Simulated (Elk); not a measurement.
# TiS2 (P-3m1) in Elk: equation of state, part 2 of 2

Elk 11.2.3 (patched build).

### Step 4. Equation of state, PBEsol, 18.76 Å³/atom (volume scaled by 0.98)

elk.in reads:

```
tasks
  0

xctype
  22

rgkmax
  10.0

gmaxvr
  20.0

lmaxapw
  10

lmaxo
  10

nrmtscf
  1.5

nxlo
  2

lorbcnd
  .true.

nempty
  8

epspot
  1e-06

epsengy
  1e-05

maxscl
  120

stype
  3

swidth
  0.001837466

tforce
  .true.

sppath
  './'

avec
  6.40447077344 0.00000000000 0.00000000000
  -3.20223538672 5.54643438744 0.00000000000
  0.00000000000 0.00000000000 10.68975998068

atoms
  2
  'Ti.in'
  1
  0.0000000000 0.0000000000 0.0000000000   0.000 0.000 0.000
  'S.in'
  2
  0.6666666667 0.3333333333 0.7500000000   0.000 0.000 0.000
  0.3333333333 0.6666666667 0.2500000000   0.000 0.000 0.000

ngridk
  9 9 5
```

Ti.in reads:

```
 'Ti'                                       : spsymb
 'titanium'                                 : spname
  -22.0000                                  : spzn
   87256.20317                              : spmass
  0.426401E-06    2.2400    49.1981    500    : rminsp, rmt, rmaxsp, nrmt
   9                                        : nstsp
   1   0   1   2.00000  T                   : nsp, lsp, ksp, occsp, spcore
   2   0   1   2.00000  T
   2   1   1   2.00000  T
   2   1   2   4.00000  T
   3   0   1   2.00000  F
   3   1   1   2.00000  F
   3   1   2   4.00000  F
   3   2   2   2.00000  F
   4   0   1   2.00000  F
   1                                        : apword
    0.1500   0  F                           : apwe0, apwdm, apwve
   0                                        : nlx
   5                                        : nlorb
   0   2                                    : lorbl, lorbord
    0.1500   0  F                           : lorbe0, lorbdm, lorbve
    0.1500   1  F
   1   2                                    : lorbl, lorbord
    0.1500   0  F                           : lorbe0, lorbdm, lorbve
    0.1500   1  F
   2   2                                    : lorbl, lorbord
    0.1500   0  F                           : lorbe0, lorbdm, lorbve
    0.1500   1  F
   0   2                                    : lorbl, lorbord
    0.1500   0  F                           : lorbe0, lorbdm, lorbve
   -2.2872   0  T
   1   2                                    : lorbl, lorbord
    0.1500   0  F                           : lorbe0, lorbdm, lorbve
   -1.4164   0  T
```

S.in reads:

```
 'S'                                        : spsymb
 'sulphur'                                  : spname
  -16.0000                                  : spzn
   58450.91931                              : spmass
  0.500000E-06    2.0500    35.5775    400    : rminsp, rmt, rmaxsp, nrmt
   7                                        : nstsp
   1   0   1   2.00000  T                   : nsp, lsp, ksp, occsp, spcore
   2   0   1   2.00000  T
   2   1   1   2.00000  T
   2   1   2   4.00000  T
   3   0   1   2.00000  F
   3   1   1   2.00000  F
   3   1   2   2.00000  F
   1                                        : apword
    0.1500   0  F                           : apwe0, apwdm, apwve
   0                                        : nlx
  4    : nlorb
   0   2                                    : lorbl, lorbord
    0.1500   0  F                           : lorbe0, lorbdm, lorbve
    0.1500   1  F
   1   2                                    : lorbl, lorbord
    0.1500   0  F                           : lorbe0, lorbdm, lorbve
    0.1500   1  F
   0   2                                    : lorbl, lorbord
    0.1500   0  F                           : lorbe0, lorbdm, lorbve
   -0.6346   0  T
   2   2
    0.3000   0  F
    0.3000   1  F
```

Run with:

```bash
$ OMP_NUM_THREADS=4 elk
```

Results (log left out):

| Property | Result |
| --- | --- |
| Free energy | -44902.9898 eV |
| Largest force | 0.048 eV/Å |
| Band gap on the k mesh | none (metal or under the smearing width) |
| Density of states at the Fermi level | 0.72 states/eV per cell |

Caveat: forces at this basis size can be off by some per cent; some core charge leaks from the spheres.

### Step 5. Equation of state, PBEsol, 19.14 Å³/atom

Changes to elk.in since step 4:

```diff
@@ -52,5 +52,5 @@
 avec
-  6.40447077344 0.00000000000 0.00000000000
-  -3.20223538672 5.54643438744 0.00000000000
-  0.00000000000 0.00000000000 10.68975998068
+  6.44774553722 0.00000000000 0.00000000000
+  -3.22387276861 5.58391143235 0.00000000000
+  0.00000000000 0.00000000000 10.76199027974
```

Ti.in is that of step 4.

S.in is that of step 4.

Run with:

```bash
$ OMP_NUM_THREADS=4 elk
```

It converged, with:

- Free energy: -44902.9709 eV
- Largest force: 0.273 eV/Å
- Band gap on the k mesh: none (metal or under the smearing width)
- Density of states at the Fermi level: 0.71 states/eV per cell

Caveat: forces at this basis size can be off by some per cent; some core charge leaks from the spheres.

### Step 6. Equation of state, PBEsol, 19.52 Å³/atom (volume scaled by 1.02)

Changes to elk.in since step 5:

```diff
@@ -52,5 +52,5 @@
 avec
-  6.44774553722 0.00000000000 0.00000000000
-  -3.22387276861 5.58391143235 0.00000000000
-  0.00000000000 0.00000000000 10.76199027974
+  6.49044708320 0.00000000000 0.00000000000
+  -3.24522354160 5.62089205604 0.00000000000
+  0.00000000000 0.00000000000 10.83326381557
```

Ti.in is that of step 5.

S.in is that of step 5.

Potentials or basis: APW+lo converged.

Run with:

```bash
$ OMP_NUM_THREADS=4 elk
```

Results (log left out):

| Quantity | Value |
| --- | --- |
| Free energy | -44902.9393 eV |
| Largest force | 0.481 eV/Å |
| Band gap on the k mesh | none (metal or under the smearing width) |
| Density of states at the Fermi level | 0.69 states/eV per cell |

Caveat: this functional lacks dispersion, which binds the layers, so the pressure and a relaxed spacing across them are unreliable; forces at this basis size can be off by some per cent; some core charge leaks from the spheres.

### Step 7. Equation of state, PBEsol, 19.90 Å³/atom (volume scaled by 1.04)

Changes to elk.in since step 6:

```diff
@@ -52,5 +52,5 @@
 avec
-  6.49044708320 0.00000000000 0.00000000000
-  -3.24522354160 5.62089205604 0.00000000000
-  0.00000000000 0.00000000000 10.83326381557
+  6.53259402441 0.00000000000 0.00000000000
+  -3.26629701221 5.65739237786 0.00000000000
+  0.00000000000 0.00000000000 10.90361165583
```

Ti.in is that of step 6.

S.in is that of step 6.

Run with:

```bash
$ OMP_NUM_THREADS=4 elk
```

Results (log left out):

| Property | Result |
| --- | --- |
| Free energy | -44902.8960 eV |
| Largest force | 0.675 eV/Å |
| Band gap on the k mesh | none (metal or under the smearing width) |
| Density of states at the Fermi level | 0.67 states/eV per cell |

Caveat: this functional lacks dispersion, which binds the layers, so the pressure and a relaxed spacing across them are unreliable; forces at this basis size can be off by some per cent; some core charge leaks from the spheres.

### Step 8. Equation of state, PBEsol, 20.29 Å³/atom (volume scaled by 1.06)

Changes to elk.in since step 7:

```diff
@@ -52,5 +52,5 @@
 avec
-  6.53259402441 0.00000000000 0.00000000000
-  -3.26629701221 5.65739237786 0.00000000000
-  0.00000000000 0.00000000000 10.90361165583
+  6.57420402546 0.00000000000 0.00000000000
+  -3.28710201282 5.69342769572 0.00000000000
+  0.00000000000 0.00000000000 10.97306328402
```

Ti.in is that of step 7.

S.in is that of step 7.

Run with:

```bash
$ OMP_NUM_THREADS=4 elk
```

The run converged. Its results:

```yaml
Free_energy: -44902.8422 eV
Largest_force: 0.855 eV/Å
Band_gap_on_the_k_mesh: none (metal or under the smearing width)
Density_of_states_at_the_Fermi_level: 0.64 states/eV per cell
```

Caveat: this functional lacks dispersion, which binds the layers, so the pressure and a relaxed spacing across them are unreliable; forces at this basis size can be off by some per cent; some core charge leaks from the spheres.

### Step 9. Equation of state, PBEsol

Potentials or basis: APW+lo converged.

No new run: the results of the series are fitted here.

What came out:

* Equilibrium volume: 18.45 Å³/atom
* Bulk modulus at fixed shape and positions: 104 GPa
* Pressure derivative of the bulk modulus: 4.0

Energy against volume, from the lowest point:
```tsv
volume (Å³/atom)	energy (meV/atom)
17.991	3.76
18.374	0.00
18.756	1.52
19.139	7.79
19.522	18.36
19.905	32.79
20.287	50.70
```

Caveat: the cell was scaled at fixed shape and fractional positions, which overstates the stiffness of a crystal with free parameters, most of all of layers and chains.
